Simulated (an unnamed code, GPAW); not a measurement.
As2Ru: GLLB-SC, run from Python

These are simulated results from GPAW 26.7.0, not measurements. The cell began as a database structure and was relaxed with r2SCAN in plane waves (unnamed code). All runs are without spin polarisation.

It is orthorhombic, Pnnm (No. 58); conventional cell a = 5.436 Å, b = 6.203 Å, c = 3.000 Å, 16.86 Å³ an atom. As has 3 Ru at 2.46–2.48 Å and 1 As at 2.49 Å; Ru has 6 As at 2.46–2.48 Å.

GLLB-SC is a model potential. Its fundamental gap is the Kohn-Sham gap plus a derivative discontinuity, which the script evaluates at the band edges among the listed k points. Its total energy isn't variational and serves nothing here.

Input script:

```python
import json
from ase import Atoms
from gpaw import GPAW, PW, FermiDirac

atoms = Atoms(['As', 'As', 'As', 'As', 'Ru', 'Ru'],
              cell=[[5.43559544, 0.0, 0.0], [0.0, 6.20252693, 0.0], [0.0, 0.0, 3.00020278]],
              scaled_positions=[[0.329136251, 0.866721577, 0.5], [0.670863749, 0.133278423, 0.5], [0.170863749, 0.366721577, 0.0], [0.829136251, 0.633278423, 0.0], [0.5, 0.5, 0.5], [0.0, 0.0, 0.0]],
              pbc=True)
calc = GPAW(mode=PW(400), xc='GLLBSC', kpts={'size': (4, 4, 6), 'gamma': True},
            occupations=FermiDirac(0.02), maxiter=100, legacy_gpaw=True, txt='gpaw.txt')
atoms.calc = calc
res = {'energy': atoms.get_potential_energy(force_consistent=True)}
res['electrons'] = calc.get_number_of_electrons()
res['k'] = calc.get_ibz_k_points().tolist()
res['levels'] = [calc.get_eigenvalues(kpt=i).tolist() for i in range(len(res['k']))]
points = [[0.0, 0.0, 0.0], [0.5, 0.0, 0.0], [0.5, 0.5, 0.0], [0.0, 0.5, 0.0], [0.0, 0.0, 0.5], [0.5, 0.0, 0.5], [0.5, 0.5, 0.5], [0.0, 0.5, 0.5], [-0.5, -0.5, 0.15625], [0.0, 0.0, 0.247396], [0.0, 0.25, 0.25]]
bands = calc.fixed_density(kpts=points, symmetry='off', nbands=round(res['electrons']) // 2 + 6, convergence={'bands': -2}, txt='bands.txt')
res['points'] = [bands.get_eigenvalues(kpt=i).tolist() for i in range(len(points))]
homo, lumo = bands.get_homo_lumo()
potential = calc.hamiltonian.xc.response.calculate_discontinuity_potential(homo, lumo)
res['discontinuity'] = bands.hamiltonian.xc.response.calculate_discontinuity(potential)
json.dump(res, open('results.json', 'w'))
print('free energy (eV):', round(res['energy'], 5))
```

Command: `python run.py`.

The log gpaw.txt, trimmed of paths, versions and times, then the last line on the terminal. An iter line gives the energy in eV and the logarithms of the changes of orbitals (plane waves alone) and density (c: converged):

```
___ ___ ___ _ _ _
 |   |   |_  | | | |

 | | | | | . | | | |

 |__ |  _|___|_____|  26.7.0
 |___|_|

Input parameters:
  kpts: {gamma: True,
         size: (4, 4, 6)}
  maxiter: 100
  mode: {ecut: 400.0,
         name: pw}
  occupations: {fixmagmom: False,
                name: fermi-dirac,
                width: 0.02}
  xc: GLLBSC

System changes: positions, numbers, cell, pbc, initial_charges, initial_magmoms

Initialize ...

species:
  As:
    name:    Arsenic
    Z:       33.0
    valence: 5
    core:    28
    charge:  0.0  # [|e|]
    compensation charges:
      type: gauss
      rc: 0.33  # [Å]
      lmax: 2
    cutoffs:
      filter: 1.87  # [Å]
      core: 2.96  # [Å]
    projectors
    | kind |    occ | energy [eV] | rcut [Å] |

    |------|--------|-------------|----------|

    |   4s |  2.000 |     -16.478 |    1.058 |

    |   4p |  3.000 |      -7.456 |    1.058 |

    |    s |        |      10.734 |    1.058 |

    |    p |        |      19.755 |    1.058 |

    |    d |        |       0.000 |    1.058 |

    Using partial waves for As as LCAO basis

  Ru:
    name:    Ruthenium
    Z:       44.0
    valence: 16
    core:    28
    charge:  0.0  # [|e|]
    compensation charges:
      type: gauss
      rc: 0.39  # [Å]
      lmax: 2
    cutoffs:
      filter: 2.16  # [Å]
      core: 1.30  # [Å]
    projectors
    | kind |    occ | energy [eV] | rcut [Å] |

    |------|--------|-------------|----------|

    |   4s |  2.000 |     -78.140 |    1.281 |

    |   5s |  1.000 |      -6.453 |    1.281 |

    |   4p |  6.000 |     -48.485 |    1.286 |

    |   5p |  0.000 |      -2.503 |    1.286 |

    |   4d |  7.000 |      -7.565 |    1.254 |

    |    d |        |      19.647 |    1.254 |

    Using partial waves for Ru as LCAO basis

Reference energy: -492198.488658  # eV

Spin-paired calculation

Convergence criteria:
 Maximum [total energy] change in last 3 cyles: 0.0005 eV / valence electron
 Maximum integral of absolute [dens]ity change: 0.0001 electrons / valence electron
 Maximum integral of absolute [eigenst]ate change: 4e-08 eV^2 / valence electron
 Maximum number of scf [iter]ations: 100
 (Square brackets indicate name in SCF output, whereas a 'c' in
 the SCF output indicates the quantity has converged.)

Symmetries present (total): 4

  ( 1  0  0)  ( 1  0  0)  (-1  0  0)  (-1  0  0)
  ( 0  1  0)  ( 0  1  0)  ( 0 -1  0)  ( 0 -1  0)
  ( 0  0  1)  ( 0  0 -1)  ( 0  0  1)  ( 0  0 -1)

96 k-points: 4 x 4 x 6 Monkhorst-Pack grid + [1/8,1/8,1/12]
40 k-points in the irreducible part of the Brillouin zone
       k-points in crystal coordinates                weights
   0:     0.00000000    0.00000000    0.00000000          1/96
   1:     0.00000000    0.00000000    0.16666667          2/96
   2:     0.00000000    0.00000000    0.33333333          2/96
   3:     0.00000000    0.00000000    0.50000000          1/96
   4:     0.00000000    0.25000000    0.00000000          2/96
   5:     0.00000000    0.25000000    0.16666667          4/96
   6:     0.00000000    0.25000000    0.33333333          4/96
   7:     0.00000000    0.25000000    0.50000000          2/96
   8:     0.00000000    0.50000000    0.00000000          1/96
   9:     0.00000000    0.50000000    0.16666667          2/96
          ...
  39:     0.50000000    0.50000000    0.50000000          1/96

Wave functions: Plane wave expansion
  Cutoff energy: 400.000 eV
  Number of coefficients (min, max): 1810, 1860
  Pulay-stress correction: 0.000000 eV/Ang^3 (de/decut=0.000000)
  Using FFTW library
  ScaLapack parameters: grid=1x1, blocksize=None
  Wavefunction extrapolation:
    Improved wavefunction reuse through dual PAW basis

Occupation numbers: Fermi-Dirac:
  width: 0.0200  # eV

Eigensolver
   Davidson(niter=2)

Densities:
  Coarse grid: 27*30*14 grid
  Fine grid: 54*60*28 grid
  Total Charge: 0.000000

Density mixing:
  Method: separate
  Backend: msr1
  Linear mixing parameter: 0.05
  old densities: 10
  Width of damping distribution: 1.1
  Damping of long wavelength oscillations: 20

Hamiltonian:
  XC and Coulomb potentials evaluated on a 54*60*28 grid
  Using the GLLBSC Exchange-Correlation functional
  External potential:
    NoExternalPotential

XC parameters: GLLBSC functional being used consists of
  -----------------------------------------------------------------------
  | Weight | Module     | Description                                   |

  -----------------------------------------------------------------------
  |  1.000 | SCREENING  | GGA_X_PBE_SOL with 2 nearest neighbor stencil |

  |  1.000 | RESPONSE   | eps=0.0500 eV                                 |

  |  1.000 | XC         | GGA_C_PBE_SOL with 2 nearest neighbor stencil |

  -----------------------------------------------------------------------

Total number of cores used: 1

Number of atoms: 6
Number of atomic orbitals: 42
Number of bands in calculation: 36
Number of valence electrons: 52
Bands to converge: occupied

... initialized

Initializing position-dependent things.

Density initialized from atomic densities
Creating initial wave functions:
  36 bands from LCAO basis set

     .------------.
    /|            |

   / |            |

  /  |   As       |

 *   .---Ru-------.
 |  /     As  As /
 | /            /
 |/  As        /
 Ru-----------*
Positions:
   0 As     1.789052    5.375864    1.500101    ( 0.0000,  0.0000,  0.0000)
   1 As     3.646544    0.826663    1.500101    ( 0.0000,  0.0000,  0.0000)
   2 As     0.928746    2.274600    0.000000    ( 0.0000,  0.0000,  0.0000)
   3 As     4.506849    3.927926    0.000000    ( 0.0000,  0.0000,  0.0000)
   4 Ru     2.717798    3.101263    1.500101    ( 0.0000,  0.0000,  0.0000)
   5 Ru     0.000000    0.000000    0.000000    ( 0.0000,  0.0000,  0.0000)

Unit cell:
           periodic     x           y           z      points  spacing
  1. axis:    yes    5.435595    0.000000    0.000000    27     0.2013
  2. axis:    yes    0.000000    6.202527    0.000000    30     0.2068
  3. axis:    yes    0.000000    0.000000    3.000203    14     0.2143

  Lengths:   5.435595   6.202527   3.000203
  Angles:   90.000000  90.000000  90.000000

Effective grid spacing dv^(1/3) = 0.2074

iter:   1   -46.382216
iter:   2   -46.500266   -0.92  -1.21
iter:   3   -45.016062   -1.69  -1.18
iter:   4   -43.787913   -2.06  -1.44
iter:   5   -43.227713   -2.42  -1.55
iter:   6   -43.225522   -2.62  -1.62
iter:   7   -43.319279   -2.17  -1.78
iter:   8   -43.236746   -3.55  -2.75
iter:   9   -43.255862   -4.71  -2.67
iter:  10   -43.284740   -4.58  -2.58
iter:  11   -43.280412   -4.72  -3.03
iter:  12   -43.287621c  -5.04  -3.35
iter:  13   -43.286147c  -5.80  -3.97
iter:  14   -43.286157c  -6.62  -4.12c
iter:  15   -43.286142c  -7.69c -4.45c

Converged after 15 iterations.

Energy contributions relative to reference atoms: (reference = -492198.488658)

Kinetic:       +112.876982
Potential:     -109.917173
External:        +0.000000
XC:             -46.176902
Entropy (-ST):   -0.000000
Local:           -0.069049
SIC:             +0.000000
--------------------------
Free energy:    -43.286142
Extrapolated:   -43.286142

GLLBSC response reference energy: 7.98027 eV (from HOMO)

Showing only first 2 kpts
 Kpt  Band  Eigenvalues  Occupancy
  0    24      7.25346    2.00000
  0    25      7.31417    2.00000
  0    26     10.09026    0.00000
  0    27     10.63923    0.00000

  1    24      7.00975    2.00000
  1    25      7.05195    2.00000
  1    26      8.65240    0.00000
  1    27      9.86812    0.00000

Fermi level: 8.25857

Gap: 0.540 eV
Transition (v -> c):
  (s=0, k=37, n=25, [0.50, 0.50, 0.17]) -> (s=0, k=2, n=26, [0.00, 0.00, 0.33])
Direct/indirect transitions are different
Direct gap: 1.117 eV
Transition at: (s=0, k=11, n=25, [0.00, 0.50, 0.50])

free energy (eV): -43.28614
```

The gap in the log is over the mesh alone; results.json adds the listed points. GLLB-SC gives a gap of 0.57 eV (0.403 eV Kohn-Sham over the listed points plus 0.166 eV discontinuity). On the same cell, plane-wave PBE (unnamed code, 6×4×8 k points and the special points) gives a gap of 0.43 eV and r2SCAN a gap of 0.57 eV; on shared hosts these took about 27 and 59 core-seconds on the 6-atom cell. Semilocal gaps usually lie below measured ones.

The runs are scalar-relativistic, without spin-orbit coupling.
